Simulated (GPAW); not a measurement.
Runs of GPAW 26.7.0 on BN. It takes space group F-43m (No. 216, cubic). Conventional cell: a = 3.626 Å, b = 3.626 Å, c = 3.626 Å, α = 90.00°, β = 90.00°, γ = 90.00°. N (site symmetry -43m) has 4 B at 1.57 Å as nearest neighbours. B (site symmetry -43m) has 4 N at 1.57 Å as nearest neighbours. The cell is a database's computed one.

| task | level | potentials or basis | cell | k mesh | optimizer | fmax | max steps | convergence | band path | gap on the mesh (eV) | pressure (GPa) | relaxed volume (Å³/atom) |
| --- | --- | --- | --- | --- | --- | --- | --- | --- | --- | --- | --- | --- |
| relaxation of cell and atoms | revPBE+D3(BJ) | the program's PAW data sets (release 1.2.1) made for this functional, pw | relaxed | 13 × 13 × 13 | BFGS | 0.02 eV/Å | 40 | density=1e-05 forces=0.0001 | - | 4.58 | 0.1 | (b) |
| band structure | RPBE | the program's PAW data sets (release 1.2.1) made for this functional, pw | as given | 13 × 13 × 13 | - | - | - | - | GXWKGLUWLK,UX | 4.57 | 4.3 | - |
| relaxation of cell and atoms | LDA | the program's PAW data sets (release 1.2.1) made for this functional, pw | relaxed | 13 × 13 × 13 | BFGS | 0.02 eV/Å | 60 | density=1e-05 forces=0.0001 | - | 4.47 | 0.4 | (a) |
| relaxation of cell and atoms | PBEsol+D3(BJ) | PAW data sets generated in the run's folder for this functional, pw | relaxed | 13 × 13 × 13 | BFGS | 0.02 eV/Å | 60 | density=1e-05 forces=0.0001 | - | 4.39 | 0.2 | 5.78 |

Alike in all rows: no spin polarisation; cutoff (eV) 800; smearing fermi-dirac 0.05 eV.

Problem. Estimate the missing entries.

Solution. (a) 5.71; (b) 5.82.

Caveats: the real-space grid changes only in steps as the cell moves (some runs); an odd mesh through Γ misses points on the zone boundary, where band edges often lie (some runs).

Not every run made on this cell is shown here.

Wall-clock times with 2 atoms in the input: RPBE band structure, 23 s; revPBE+D3(BJ) cell relaxation, 32 s; LDA cell relaxation, 32 s; PBEsol+D3(BJ) cell relaxation, 1.7 min. They ran on one thread of various Arm Neoverse and Intel Xeon processors. The times give a sense of scale, and aren't a controlled comparison. The hosts were shared, so the times are rough.
